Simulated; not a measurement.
The system is CaSb2.

```xyz
6
Lattice="4.6967 0.0000 0.0000 0.0000 4.2708 0.0000 -2.0293 0.0000 8.7693" Properties=species:S:1:pos:R:3 pbc="T T T"
Sb    3.6847    3.2031    3.3589
Sb   -1.0172    1.0677    5.4104
Sb   -1.0523    3.2031    8.5985
Sb    3.7197    1.0677    0.1708
Ca    1.3291    3.2031    6.2457
Ca    1.3383    1.0677    2.5237
```

The cell is a database's computed one.

```yaml
Program: an electronic-structure code
Task: relaxation of cell and atoms
Functional: PBEsol
Potentials_or_basis: built-in PAW
Cutoff: "420 eV (not typed: the program's choice for these potentials)"
k_mesh: 6 × 6 × 3
Occupations: fermi-dirac, width 0.05 eV
Spin: no spin polarisation
```

At the start: volume 29.32 Å³/atom.

Where does the relaxation end?

It ends after 8 steps and the volume is 27.14 Å³/atom (-7.4 %); space group Cmcm (No. 63, to 0.05 Å).

Step by step:
```csv
step,energy change (eV),largest force (eV/Å),volume (Å³)
1,0.0000,0.2704,175.90
2,-0.0989,0.1995,163.21
3,-0.1240,0.0970,164.08
4,-0.1368,0.1076,163.39
5,-0.1395,0.0210,162.74
6,-0.1398,0.0073,162.83
7,-0.1399,0.0043,162.85
8,-0.1379,0.0043,162.85
```

Final structure:
```
Sb Ca
1.0
     4.55204    0.00000   -0.08123
     0.00000    4.26692    0.00000
    -2.11845    0.00000    8.42224
Sb Ca
4 2
Direct
  0.93627 0.75000 0.37715
  0.06373 0.25000 0.62285
  0.24370 0.75000 0.98729
  0.75630 0.25000 0.01271
  0.60404 0.75000 0.70522
  0.39596 0.25000 0.29478
```

Caveat: the plane-wave basis is chosen anew once the cell has moved, so the energies of steps on either side of that aren't comparable; the PAW data sets come from PBE, with cores solved anew for the run's functional, which leaves a small shift of forces and pressure.

Timing: the PBEsol cell relaxation behind this (6 atoms in its input) took 43 s of wall time on 2 threads of Intel Xeon 6975P-C (Granite Rapids), with a peak memory of 0.62 GiB. Launch command: `dft run input.yaml --threads 2 --pin off --max-ram 5632MiB --backend cpu --events-out ev --progress --plain --runs-dir out`. The host was shared, and the program was a development build.
